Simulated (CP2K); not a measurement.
# AlNi (Pm-3m) in CP2K: further runs

The runs below take AlNi through single point, with PBE+D3(BJ)+ATM, PBE, LDA.

All numbers are computed with CP2K 2026.2; they aren't measurements. Logs are shortened: lines on timing, memory, paths and dates and some standing lists are left out, and cuts for length are marked.

**1. The structure**

The structure is cubic, space group Pm-3m (No. 221). The conventional cell has a = 2.881 Å, b = 2.881 Å, c = 2.881 Å, α = 90.00°, β = 90.00°, γ = 90.00°. Ni (site symmetry m-3m) has 8 Al at 2.50 Å as nearest neighbours. Al (site symmetry m-3m) has 8 Ni at 2.50 Å as nearest neighbours.

**2. Single point, PBE+D3(BJ)+ATM, collinear spin, ferromagnetic start**

Contents of alni_scf.inp:

```
&GLOBAL
  PROJECT alni_scf
  RUN_TYPE ENERGY_FORCE
  PRINT_LEVEL LOW
&END GLOBAL
&FORCE_EVAL
  METHOD QS
  STRESS_TENSOR ANALYTICAL
  &DFT
    BASIS_SET_FILE_NAME BASIS_MOLOPT_UCL
    BASIS_SET_FILE_NAME BASIS_MOLOPT_UZH
    POTENTIAL_FILE_NAME GTH_POTENTIALS
    UKS T
    MULTIPLICITY 2
    &MGRID
      CUTOFF 600
      REL_CUTOFF 60
      NGRIDS 4
    &END MGRID
    &QS
      METHOD GPW
      EPS_DEFAULT 1.0E-10
    &END QS
    &KPOINTS
      SCHEME MONKHORST-PACK 9 9 9
      GAMMA_CENTERED T
      SYMMETRY T
      SYMMETRY_BACKEND SPGLIB
    &END KPOINTS
    &SCF
      SCF_GUESS ATOMIC
      EPS_SCF 1.0E-6
      MAX_SCF 150
      ADDED_MOS 13 14
      CHOLESKY OFF
      EPS_EIGVAL 1.0E-7
      &DIAGONALIZATION ON
        ALGORITHM STANDARD
      &END DIAGONALIZATION
      &MIXING ON
        METHOD PULAY_MIXING
        ALPHA 0.4
        BETA 1.5
        NBUFFER 6
      &END MIXING
      &SMEAR ON
        METHOD FERMI_DIRAC
        ELECTRONIC_TEMPERATURE [K] 580.226
      &END SMEAR
    &END SCF
    &XC
      &XC_FUNCTIONAL PBE
      &END XC_FUNCTIONAL
      &VDW_POTENTIAL
        POTENTIAL_TYPE PAIR_POTENTIAL
        &PAIR_POTENTIAL
          TYPE DFTD3(BJ)
          REFERENCE_FUNCTIONAL PBE
          PARAMETER_FILE_NAME dftd3.dat
          R_CUTOFF 20
          CALCULATE_C9_TERM T
          REFERENCE_C9_TERM T
        &END PAIR_POTENTIAL
      &END VDW_POTENTIAL
    &END XC
    &PRINT
      &KPOINTS ON
      &END KPOINTS
      &MULLIKEN ON
      &END MULLIKEN
      &MO ON
        ENERGIES T
        OCCUPATION_NUMBERS T
        &EACH
          QS_SCF 0
        &END EACH
        ADD_LAST NUMERIC
      &END MO
    &END PRINT
  &END DFT
  &SUBSYS
    &CELL
      ABC 2.8810000000 2.8810000000 2.8810000000
      ALPHA_BETA_GAMMA 90.0000000000 90.0000000000 90.0000000000
      PERIODIC XYZ
    &END CELL
    &COORD
      SCALED
      Ni  0.5000000000 0.5000000000 0.5000000000
      Al  0.0000000000 0.0000000000 0.0000000000
    &END COORD
    &KIND Ni
      BASIS_SET TZVP-MOLOPT-SR-GTH-q18
      POTENTIAL GTH-PBE-q18
      MAGNETIZATION 1.0
    &END KIND
    &KIND Al
      BASIS_SET TZVP-MOLOPT-PBE-GTH-q3
      POTENTIAL GTH-PBE-q3
      POTENTIAL_FILE_NAME POTENTIAL_UZH
    &END KIND
    &PRINT
      &ATOMIC_COORDINATES ON
      &END ATOMIC_COORDINATES
      &CELL ON
      &END CELL
    &END PRINT
  &END SUBSYS
  &PRINT
    &FORCES ON
    &END FORCES
    &STRESS_TENSOR ON
    &END STRESS_TENSOR
  &END PRINT
&END FORCE_EVAL
```

Potentials or basis: GTH_POTENTIALS Ni GTH-PBE-q18; POTENTIAL_UZH Al GTH-PBE-q3; TZVP-MOLOPT-SR-GTH, TZVP-MOLOPT-PBE-GTH basis.

Command:

```console
$ OMP_NUM_THREADS=1 cp2k.psmp -i alni_scf.inp -o alni_scf.out
```

alni_scf.out:

```text

 CP2K| version string:                                       CP2K version 2026.2
 CP2K| Input file name                                              alni_scf.inp

 GLOBAL| Force Environment number                                              1
 GLOBAL| Basis set file name                                    BASIS_MOLOPT_UCL
 GLOBAL| Potential file name                                      GTH_POTENTIALS
 GLOBAL| MM Potential file name                                     MM_POTENTIAL
 GLOBAL| Coordinate file name                                      __STD_INPUT__
 GLOBAL| Method name                                                        CP2K
 GLOBAL| Project name                                                   alni_scf
 GLOBAL| Run type                                                   ENERGY_FORCE
 GLOBAL| FFT library                                                       FFTW3
 GLOBAL| Diagonalization library                                       ScaLAPACK
 GLOBAL| Cholesky decomposition library                                ScaLAPACK
 GLOBAL| DGEMM library                                                      BLAS
 GLOBAL| Direct generalized diagonalization requested                          F
 GLOBAL| Matrix multiplication library                                 ScaLAPACK
 GLOBAL| Global print level                                                  LOW
 GLOBAL| Total number of message passing processes                             1
 GLOBAL| Number of threads for this process                                    1
 GLOBAL| CPU model name                                                  UNKNOWN

 CELL| Volume [angstrom^3]:                                            23.912764
 CELL| Vector a [angstrom]:       2.881     0.000     0.000   |a| =     2.881000
 CELL| Vector b [angstrom]:       0.000     2.881     0.000   |b| =     2.881000
 CELL| Vector c [angstrom]:       0.000     0.000     2.881   |c| =     2.881000
 CELL| Angle (b,c), alpha [degree]:                                    90.000000
 CELL| Angle (a,c), beta  [degree]:                                    90.000000
 CELL| Angle (a,b), gamma [degree]:                                    90.000000
 CELL| Numerically orthorhombic:                                             YES
 CELL| Periodicity                                                           XYZ

 CELL_REF| Volume [angstrom^3]:                                        23.912764
 CELL_REF| Vector a [angstrom     2.881     0.000     0.000   |a| =     2.881000
 CELL_REF| Vector b [angstrom     0.000     2.881     0.000   |b| =     2.881000
 CELL_REF| Vector c [angstrom     0.000     0.000     2.881   |c| =     2.881000
 CELL_REF| Angle (b,c), alpha [degree]:                                90.000000
 CELL_REF| Angle (a,c), beta  [degree]:                                90.000000
 CELL_REF| Angle (a,b), gamma [degree]:                                90.000000
 CELL_REF| Numerically orthorhombic:                                         YES
 CELL_REF| Periodicity                                                       XYZ

 GENERATE|  Preliminary Number of Bonds generated:                             0
 GENERATE|  Achieved consistency in connectivity generation.
[... 139 lines left out ...]
  Total charge density on r-space grids:       -0.0000000008
  Total charge density g-space grids:          -0.0000000008

  Overlap energy of the core charge distribution:               0.00000000000001
  Self energy of the core charge distribution:               -266.78095275581171
  Core Hamiltonian energy:                                     74.42366136651142
  Hartree energy:                                              38.75553427626718
  Exchange-correlation energy:                                -17.82833919145237
  Dispersion energy:                                           -0.02992976562795
  Electronic entropic energy:                                  -0.00024483544530
  Fermi energy:                                                 0.40281157585087

  Total energy:                                              -171.46027090555529
  Total energy (extrapolated to T->0):                       -171.46014848783264

 MO| ALPHA EIGENVALUES AND OCCUPATION NUMBERS FOR K POINT 1
 MO|
 MO|  Index      Eigenvalue [a.u.]        Eigenvalue [eV]             Occupation
 MO|      1              -3.487209             -94.891769               1.000000
 MO|      2              -1.893813             -51.533268               1.000000
 MO|      3              -1.893812             -51.533232               1.000000
 MO|      4              -1.893812             -51.533232               1.000000
 MO|      5               0.245042               6.667944               1.000000
 MO|      6               0.253845               6.907469               1.000000
[... 286 lines left out ...]
 MO|     23               1.565481              42.598909               0.000000
 MO|     24               1.655607              45.051366               0.000000
 MO| Sum:                                                              11.000000
 MO| E(Fermi):            0.402812 a.u.         10.961060 eV
 MO| Band gap:            0.042776 a.u.          1.163986 eV

 MO| ALPHA EIGENVALUES AND OCCUPATION NUMBERS FOR K POINT 6
 MO|
 MO|  Index      Eigenvalue [a.u.]        Eigenvalue [eV]             Occupation
 MO|      1              -3.487228             -94.892306               1.000000
 MO|      2              -1.893848             -51.534213               1.000000
 MO|      3              -1.893643             -51.528659               1.000000
 MO|      4              -1.893638             -51.528509               1.000000
 MO|      5               0.214484               5.836393               1.000000
 MO|      6               0.257670               7.011567               1.000000
[... 106 lines left out ...]
 MO|     23               1.567358              42.649986               0.000000
 MO|     24               1.661582              45.213951               0.000000
 MO| Sum:                                                              10.985280
 MO| E(Fermi):            0.402812 a.u.         10.961060 eV

 [... the levels of further k-points ...]

  Integrated spin density:                                         -0.0000000870
  Integrated absolute spin density:                                 0.0000003494

 !-----------------------------------------------------------------------------!
                     Mulliken Population Analysis

 #  Atom  Element  Kind  Atomic population (alpha,beta) Net charge  Spin moment
       1     Ni       1         9.192384     9.192383    -0.384767     0.000001
       2     Al       2         1.307616     1.307617     0.384767    -0.000001
 # Total charge and spin       10.500000    10.500000    -0.000000    -0.000000

 !-----------------------------------------------------------------------------!

 ENERGY| Total FORCE_EVAL ( QS ) energy [hartree]           -171.460271140602003

 FORCES| Atomic forces [hartree/bohr]
 FORCES|   Atom     x               y               z               |f|
 FORCES|      1  9.78142373E-07  9.78142393E-07  9.78142374E-07   1.69419230E-06
 FORCES|      2 -9.78140854E-07 -9.78140859E-07 -9.78140855E-07   1.69418966E-06
 FORCES| Sum     1.51877901E-12  1.53392596E-12  1.51928020E-12
 FORCES| Total atomic force                                       2.63966491E-12

 STRESS| Analytical stress tensor [bar]
 STRESS|                        x                   y                   z
 STRESS|      x       -3.10306319437E+04   4.58629653309E+00   4.58629586711E+00
 STRESS|      y        4.58629653309E+00  -3.10306331645E+04   4.58629720921E+00
 STRESS|      z        4.58629586711E+00   4.58629720921E+00  -3.10306149918E+04
 STRESS| 1/3 Trace                                            -3.10306267000E+04
 STRESS| Determinant                                          -2.98793820801E+13

 STRESS| Eigenvectors and eigenvalues of the analytical stress tensor [bar]
 STRESS|                        1                   2                   3
 STRESS| Eigenvalues  -3.10352188613E+04  -3.10352071368E+04  -3.10214541019E+04
 STRESS|      x          -0.694439554060     -0.429737941832      0.577129974189
 STRESS|      y           0.719130514734     -0.387080492376      0.577078846606
 STRESS|      z          -0.024596921241      0.815778152301      0.577841671821
```

Wall time 2.2 min (1 thread of Arm Neoverse V2, shared host); peak memory 0.43 GiB.

What came out:

| Quantity | Value |
| --- | --- |
| Free energy | -4665.6713 eV |
| Pressure | -3.1 GPa |
| Net moment | 0.00 μB per cell |
| Absolute moment | 0.00 μB per cell |
| Mulliken charges | Ni -0.38; Al +0.38 e |

Caveat: Mulliken charges move with the basis; the basis of atomic orbitals isn't converged, which shifts pressures, moduli and gaps.

**3. Single point, PBE, collinear spin, ferromagnetic start**

alni_scf.inp, as its differences from that of step 2:

```diff
@@ -17,3 +17,3 @@
       REL_CUTOFF 60
-      NGRIDS 4
+      NGRIDS 5
     &END MGRID
@@ -46,4 +46,4 @@
       &SMEAR ON
-        METHOD FERMI_DIRAC
-        ELECTRONIC_TEMPERATURE [K] 580.226
+        METHOD GAUSSIAN
+        SIGMA [eV] 0.1
       &END SMEAR
@@ -53,13 +53,2 @@
       &END XC_FUNCTIONAL
-      &VDW_POTENTIAL
-        POTENTIAL_TYPE PAIR_POTENTIAL
-        &PAIR_POTENTIAL
-          TYPE DFTD3(BJ)
-          REFERENCE_FUNCTIONAL PBE
-          PARAMETER_FILE_NAME dftd3.dat
-          R_CUTOFF 20
-          CALCULATE_C9_TERM T
-          REFERENCE_C9_TERM T
-        &END PAIR_POTENTIAL
-      &END VDW_POTENTIAL
     &END XC
@@ -82,4 +71,5 @@
     &CELL
-      ABC 2.8810000000 2.8810000000 2.8810000000
-      ALPHA_BETA_GAMMA 90.0000000000 90.0000000000 90.0000000000
+      A 2.8810000000 0.0000000000 0.0000000000
+      B 0.0000000000 2.8810000000 0.0000000000
+      C 0.0000000000 0.0000000000 2.8810000000
       PERIODIC XYZ
```

Potentials or basis: GTH_POTENTIALS Ni GTH-PBE-q18; POTENTIAL_UZH Al GTH-PBE-q3; TZVP-MOLOPT-SR-GTH, TZVP-MOLOPT-PBE-GTH basis.

Command:

```console
$ OMP_NUM_THREADS=1 cp2k.psmp -i alni_scf.inp -o alni_scf.out
```

Wall time 100 s (1 thread of Arm Neoverse V2, shared host); peak memory 0.42 GiB.

The run converged. Its results:

| Item | Value |
| --- | --- |
| Free energy | -4664.8555 eV |
| Pressure | 2.1 GPa |
| Net moment | 0.00 μB per cell |
| Absolute moment | 0.00 μB per cell |
| Mulliken charges | Ni -0.38; Al +0.38 e |

Caveat: Mulliken charges move with the basis; the basis of atomic orbitals isn't converged, which shifts pressures, moduli and gaps.

**4. Single point, LDA, collinear spin, ferromagnetic start**

alni_scf.inp, as its differences from that of step 3:

```diff
@@ -51,3 +51,7 @@
     &XC
-      &XC_FUNCTIONAL PBE
+      &XC_FUNCTIONAL
+        &LDA_X
+        &END LDA_X
+        &LDA_C_PW
+        &END LDA_C_PW
       &END XC_FUNCTIONAL
@@ -71,5 +75,4 @@
     &CELL
-      A 2.8810000000 0.0000000000 0.0000000000
-      B 0.0000000000 2.8810000000 0.0000000000
-      C 0.0000000000 0.0000000000 2.8810000000
+      ABC 2.8810000000 2.8810000000 2.8810000000
+      ALPHA_BETA_GAMMA 90.0000000000 90.0000000000 90.0000000000
       PERIODIC XYZ
@@ -83,3 +86,3 @@
       BASIS_SET TZVP-MOLOPT-SR-GTH-q18
-      POTENTIAL GTH-PBE-q18
+      POTENTIAL GTH-PADE-q18
       MAGNETIZATION 1.0
@@ -88,4 +91,3 @@
       BASIS_SET TZVP-MOLOPT-PBE-GTH-q3
-      POTENTIAL GTH-PBE-q3
-      POTENTIAL_FILE_NAME POTENTIAL_UZH
+      POTENTIAL GTH-PADE-q3
     &END KIND
```

Potentials or basis: GTH_POTENTIALS Ni GTH-PADE-q18, Al GTH-PADE-q3; TZVP-MOLOPT-SR-GTH, TZVP-MOLOPT-PBE-GTH basis.

Command:

```console
$ OMP_NUM_THREADS=1 cp2k.psmp -i alni_scf.inp -o alni_scf.out
```

Run time: 82 s. Hardware: 1 thread of Arm Neoverse V2, shared host; peak memory 0.41 GiB.

Results (log left out):

```yaml
Free_energy: -4663.7077 eV
Pressure: -10.2 GPa
Net_moment: 0.00 μB per cell
Absolute_moment: 0.00 μB per cell
Mulliken_charges: Ni -0.62; Al +0.62 e
```

Caveat: Mulliken charges move with the basis; the basis of atomic orbitals isn't converged, which shifts pressures, moduli and gaps.

**5. Overview**

```csv
level,potentials or basis,smearing,NGRIDS,cutoff radius of the dispersion sum (A),pressure (GPa),moment (μB)
PBE+D3(BJ)+ATM,"GTH_POTENTIALS Ni GTH-PBE-q18; POTENTIAL_UZH Al GTH-PBE-q3; TZVP-MOLOPT-SR-GTH, TZVP-MOLOPT-PBE-GTH basis",fermi-dirac 0.05 eV,4,20,-3.1,0.00
PBE,"GTH_POTENTIALS Ni GTH-PBE-q18; POTENTIAL_UZH Al GTH-PBE-q3; TZVP-MOLOPT-SR-GTH, TZVP-MOLOPT-PBE-GTH basis",gaussian 0.1 eV,5,-,2.1,0.00
LDA,"GTH_POTENTIALS Ni GTH-PADE-q18, Al GTH-PADE-q3; TZVP-MOLOPT-SR-GTH, TZVP-MOLOPT-PBE-GTH basis",gaussian 0.1 eV,5,-,-10.2,0.00
```

Alike in all rows: task single point; spin collinear, ferromagnetic start; cell as given; k mesh 9 × 9 × 9.

Caveats: the basis of atomic orbitals isn't converged, which shifts pressures, moduli and gaps.

Absolute energies hang on the potentials; compare differences alone.
